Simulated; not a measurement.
## Computed properties of Al2Si2O9H4 (Cm)

All numbers come from an electronic-structure code. Spin-unpolarised throughout; all numbers are computed.

The cell is a 17-atom cell of Al2Si2O9H4 (Cm) from a materials database; cell and atoms were relaxed with r2SCAN+rVV10. Space group Cm (No. 8), monoclinic; a = 5.115 Å, b = 8.888 Å, c = 7.118 Å, β = 91.8° in the conventional setting, 9.51 Å³ an atom. Al is surrounded by 6 O at 1.87–1.99 Å; Si is surrounded by 4 O at 1.61–1.62 Å; H is surrounded by 1 O at 0.96 Å; O is surrounded by 2 Si at 1.62 Å; O is surrounded by 2 Si at 1.61 Å; O is surrounded by 1 Si at 1.61 Å and 2 Al at 1.94–1.99 Å (further sites aren't listed).

Gaps on the r2SCAN+rVV10 cell, each the least over its mesh and the special points:

| level | k mesh | gap (eV) | kind | edges | least direct gap (eV) |
| --- | --- | --- | --- | --- | --- |
| PBE | 6×6×4 | 5.31 | indirect | L₂ → Γ | 5.43 |
| r2SCAN | 6×6×4 | 6.00 | indirect | L₂ → Γ | 6.11 |
| HSE06 | 4×4×2 | 7.19 | indirect | L₂ → Γ | 7.29 |
| PBE0 | 4×4×2 | 7.95 | indirect | L₂ → Γ | 8.05 |

PBE: smearing of 0.02 eV; the others have fixed occupations.
Wave cutoffs: 420 eV, 500 eV (r2SCAN).

The HSE06 gap is indirect, 7.19 eV (L₂ to Γ), below the direct gap of 7.29 eV at Γ.

r2SCAN covers 37 % of the step from PBE to HSE06. Among these functionals the gap stays indirect.

r2SCAN (ground state on 6×6×4): ε∞: 2.49, 2.45 and 2.45 along x, y and z. Born charges, averaged over directions: Al +2.85, Si +3.19, H +0.40 to +0.51, O -1.71 to -1.33 e. The program notes that the ground state's band table doesn't vouch for all the bands that the response reads.

The meshes of the hybrids are coarse, so their gaps aren't converged to the digits shown.

Timing: 7 timed runs behind this (inputs of 17 atoms) took 3.8 to 64 s of wall time each (median 30 s), on one NVIDIA H100 GPU, with 2 threads of AMD EPYC 7R13 (Zen 3). Among them: PBE band structure, 3.8 s; r2SCAN single point, 4.4 s; HSE06 single point, 30 s; PBE0 single point, 34 s; r2SCAN+rVV10 relaxation, 62 s. The times give a sense of scale, and aren't a controlled comparison. The hosts were shared with other jobs. The program was a development build.
